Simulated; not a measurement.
A plane-wave DFT run (scalar-relativistic PAW potentials unless the input names others): input and command.

```yaml
crystal:
  lattice:
    - [0.0, 3.3435, 3.3435]
    - [3.3435, 0.0, 3.3435]
    - [3.3435, 3.3435, 0.0]
  atoms:
    - { symbol: Li, position: [0.5336473755, 0.5336473755, 0.4663526245] }
    - { symbol: Li, position: [0.25, 0.25, 0.25] }
    - { symbol: Li, position: [0.75, 0.75, 0.75] }
    - { symbol: Pb, position: [0.0, 0.0, 0.0] }
kpoints:
  mp_grid: { grid: [10, 10, 10] }
hamiltonian:
  xc: pbe
scf:
  occupations: { method: gaussian, width: 0.1 }
  initial_density: { chi_scale: 0.0 }
  convergence: { dr2_threshold: 1.0e-06 }
output:
  forces: true
  eigenvalues: true
  stress: true
```

```bash
dft run input.yaml --threads 1 --pin off --max-ram 1331MiB --backend cpu --events-out ev --progress --plain --runs-dir out
```

Abridged log:
```
Warning: scf.convergence.dr2_threshold = 1e-6 eV is looser than this run's default, which is 1e-7 eV or tighter. The error in the forces grows as the threshold's square root, so leave the key out unless less accurate forces are enough
Warning: output.stress: scf.convergence.dr2_threshold = 1e-6 eV is looser than the 4e-10 eV advised for a printed stress (1e-10 eV for each atom of the cell: 4). ...
Basis set: ecut = 420 eV, 1459 PW (Γ), exchange–correlation on 64×64×64 points (8 copies of the dense FFT grid, shifted against one another)
Bands: 16, of which v1, the nominal top of the filled ones, is band 12 counted from 1 (11 counted from 0)
Symmetry: 8 space group operations
k-points: 102 of 1000 (time reversal used)
SCF iter   1: F=—  HF=-12521.862110 eV  |F-HF|=—  |Δ(HF+E_count)|=         —  Δρ=1.54e-2  dr2=2.24e-1  ethr=3.10e-3  ⟨swp⟩=6.0  Hψ=8172  notcnv=0
SCF iter   2: F=—  HF=-12521.763643 eV  |F-HF|=—  |Δ(HF+E_count)|=   9.85e-2  Δρ=8.91e-3  dr2=6.55e-2  ethr=9.73e-4  ⟨swp⟩=3.0  Hψ=3546  notcnv=0  defer=27
SCF iter   3: F=—  HF=-12521.754032 eV  |F-HF|=—  |Δ(HF+E_count)|=   9.61e-3  Δρ=3.02e-3  dr2=7.96e-3  ethr=2.85e-4  ⟨swp⟩=2.0  Hψ=2906  notcnv=0  defer=27
SCF iter   4: F=—  HF=-12521.753396 eV  |F-HF|=—  |Δ(HF+E_count)|=   6.36e-4  Δρ=7.46e-4  dr2=8.90e-4  ethr=3.46e-5  ⟨swp⟩=1.9  Hψ=1753  notcnv=0  defer=27
SCF iter   5: F=—  HF=-12521.753180 eV  |F-HF|=—  |Δ(HF+E_count)|=   2.16e-4  Δρ=2.11e-4  dr2=6.49e-5  ethr=3.87e-6  ⟨swp⟩=3.0  Hψ=2859  notcnv=0  defer=27
SCF iter   6: F=—  HF=-12521.753156 eV  |F-HF|=—  |Δ(HF+E_count)|=   2.43e-5  Δρ=4.70e-5  dr2=3.50e-6  ethr=2.82e-7  ⟨swp⟩=2.0  Hψ=2472  notcnv=0  defer=27
SCF iter   7: F=-12521.753155 eV  HF=-12521.753155 eV  |F-HF|=2.17e-7  |Δ(HF+E_count)|=   8.84e-7  Δρ=1.50e-5  dr2=3.86e-7  ethr=4.35e-9  ⟨swp⟩=7.6  Hψ=7628  notcnv=0
SCF 1 converged in 7 iterations: F = -12521.753155 eV  dr2 = 3.86e-7
SCF converged after 7 iterations
Free energy (F): -12521.753155 eV
Harris-Foulkes:  -12521.753155 eV  (|F-HF|=2.17e-7)
Internal energy: -12521.746467 eV  (E = F + TS)
E sigma→0 (E₀):  -12521.749811 eV
Entropy (-TS):   -0.006687 eV (-1.672 meV/atom)
Fermi energy:    5.358773 eV
--- Forces (eV/Å), atoms counted from 1 ---
  atom   1  Li     0.00000000     0.00000000    -0.35147596
  atom   2  Li     0.00000000     0.00000000     0.14028348
  atom   3  Li     0.00000000     0.00000000     0.14028348
  atom   4  Pb     0.00000000     0.00000000     0.07089790
--- Stress (GPa, compression-positive) ---
        0.236477       0.000000       0.000000
        0.000000       0.236477       0.000000
        0.000000       0.000000       0.396374
  P = ⅓ Tr σ = 0.2898 GPa (2.898 kbar)
```

Apart from outputs and empty bands, the input differs from a reference run on usual settings in scf.initial_density.chi_scale: not typed → 0.0; scf.convergence.dr2_threshold: not typed → 1e-06; basis.ecutwfc: 420 → not typed. The reference, at the same geometry (not necessarily relaxed), gave pressure 0.29 GPa, largest force 0.351 eV/Å, no gap on the mesh. This run converged in 7 SCF iterations (reference: 6) with an energy at zero smearing within 0.01 meV/atom of the reference's, pressure 0.29 GPa, largest force 0.351 eV/Å, no gap on the mesh.

Cost: of two timed runs behind this (inputs of 4 atoms), the shorter took 14 s of wall time and the longer 18 s, on one thread (processor not recorded). Among them: PBE single point, 14 s. The program was a development build.
